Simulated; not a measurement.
AlRh under changes of volume

One of the cells (13.196 Å³/atom); the others are scaled copies at fixed shape and fractional positions:

```xyz
2
Lattice="2.9773 0.0000 0.0000 0.0000 2.9773 0.0000 0.0000 0.0000 2.9773" Properties=species:S:1:pos:R:3 pbc="T T T"
Rh    1.4887    1.4887    1.4887
Al    0.0000    0.0000    0.0000
```

The cell comes from a database or a generator and needn't be the stable form of this composition.

| Item | Value |
| --- | --- |
| Program | unnamed code |
| Functional | LDA |
| Potentials or basis | built-in PAW |
| Cutoff | 420 eV (not typed: the program's choice for these potentials) |
| k mesh | 9 × 9 × 9 |
| Occupations | fermi-dirac, width 0.05 eV |
| Spin | no spin polarisation |

```tsv
volume (Å³/atom)	energy over the lowest point (meV/atom)	pressure (GPa)
12.404	?	?
12.668	0.39	2.6
12.932	0.00	-2.0
13.196	6.91	-6.2
13.460	20.33	-9.9
13.724	39.54	-13.3
13.988	63.95	-16.2
```

Question: What does the run at 12.404 Å³/atom give?

Answer: Energy over the lowest point 8.97 meV/atom; pressure 7.9 GPa.

Worked out: A Birch-Murnaghan fit of order 3 (a polynomial in V^(-2/3)) to the other rows has its minimum at 12.81 Å³/atom with B0 = V·E''(V) = 226 GPa and B' = 4.5. It gives 8.95 meV/atom at 12.404 Å³/atom, against the run's 8.97, and -dE/dV = 7.9 GPa, against 7.9.

Energies are extrapolated to zero smearing.

Caveats: the PAW data sets come from PBE, with cores solved anew for the run's functional, which leaves a small shift of forces and pressure.

Run times: 7 timed runs behind this (LDA single point; inputs of 2 atoms) took 0.98 to 1.7 s of wall time each (median 1.2 s), on one thread of Intel Xeon at 2.3 GHz. Launch command: `dft run input.yaml --threads 1 --pin off --max-ram 3584MiB --backend cpu --events-out ev --progress --plain --runs-dir out`. The hosts were shared, and the program was a development build.
